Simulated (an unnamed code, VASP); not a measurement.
# Hf: VASP and the unnamed code over several settings

```
Hf
1.0
     0.00000    2.17468    2.17468
     2.17468    0.00000    2.17468
     2.17468    2.17468    0.00000
Hf
1
Cartesian
  0.0000 0.0000 0.0000
```

This isn't the form of Hf at room conditions, which is hcp.

Single points on this cell with VASP 6.6.1 and the unnamed code. Each row is one pair of runs. Alike in all rows: spin: off; k mesh: 10 × 10 × 10; smearing: fermi-dirac, width 0.05 eV.

| level | VASP's potentials, cutoff | unnamed code's potentials, cutoff | gap on the k mesh at the Fermi level (eV), VASP | gap on the k mesh at the Fermi level (eV), the unnamed code | pressure (GPa), VASP | pressure (GPa), the unnamed code |
| --- | --- | --- | --- | --- | --- | --- |
| LDA | VASP PAW LDA potentials, release 64 (Hf_pv), 520 eV | unnamed-code PAW, 420 eV | none | none | 1.2 | 1.1 |
| PBEsol | VASP PAW PBE potentials, release 64 (Hf_pv), 520 eV | unnamed-code PAW, 420 eV | none | none | 5.3 | 5.6 |
| r2SCAN | VASP PAW PBE potentials, release 64 (Hf_pv), 520 eV | unnamed-code PAW, 500 eV | none | none | 9.5 | 10.0 |

Pressure (GPa): the two programs differ by at most 0.47.

A gap of «none» marks a metal or a gap that the smearing closes.

Caveats: the PAW data sets were made with another functional, which shifts forces and pressure a little (VASP); the PAW data sets come from PBE, with cores solved anew for the run's functional, which leaves a small shift of forces and pressure (unnamed code).

Wall times: LDA single point in the unnamed code, 1.1 s on 2 threads. Between them, the runs used 1 to 2 threads of Arm Neoverse N1 or Intel Xeon 6975P-C (Granite Rapids). The hosts were shared with other jobs. The unnamed code was a development build.
